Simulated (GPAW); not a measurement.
## InP in GPAW: the effect of target pressure

The system is InP.

```
In P
1.0
     0.00000    2.93050    2.93050
     2.93050    0.00000    2.93050
     2.93050    2.93050    0.00000
In P
1 1
Direct
  0.00000 0.00000 0.00000
  0.75000 0.75000 0.75000
```

Alike in all runs:

| Property | Result |
| --- | --- |
| Program | GPAW 26.7.0 |
| Task | relaxation of cell and atoms |
| Functional | PBEsol |
| Potentials or basis | PAW data sets generated in the run's folder for this functional |
| Cutoff | 600 eV |
| Basis | pw |
| k mesh | 8 × 8 × 8 |
| Occupations | fermi-dirac, width 0.05 eV |
| Spin | no spin polarisation |

Each run relaxes the cell or the atoms first.

```csv
target pressure,target pressure,relaxed volume (Å³/atom),gap on the mesh (eV)
0 GPa,-,25.30,0.58
2 GPa,2 GPa,24.60,0.73
5 GPa,5 GPa,23.74,0.92
10 GPa,10 GPa,22.60,1.17
20 GPa,20 GPa,20.90,1.25
30 GPa,30 GPa,?,?
```

**Question.** What does the run with target pressure 30 GPa give?

**Answer.** Relaxed volume 19.68 Å³/atom; gap on the mesh 1.11 eV.

Worked out: In Murnaghan's law V^(-B') rises as a straight line in P. The other rows fit best with B' = 4.0, V0 = 25.29 Å³/atom and B0 = 70 GPa, which gives 19.70 Å³/atom at 30 GPa, against the run's 19.68. A parabola through the other rows of the gap on the mesh, of slope -0.0656 eV per GPa there, extrapolates to 0.84 eV, against the run's 1.11.

Caveats: the real-space grid changes only in steps as the cell moves; spin-orbit coupling is left out, which moves the levels of the heavy elements; the volume moved by over 15 % at a fixed basis, so the end points are rough (some runs).

A k mesh can miss the band edges.

Runs at the PBE level aren't shown here.

Cost: 6 timed runs behind this (PBEsol cell relaxation; inputs of 2 atoms) took 23 to 40 s of wall time each (median 32 s), on one thread of Intel Xeon 6975P-C (Granite Rapids). The hosts were shared, so the times are rough.
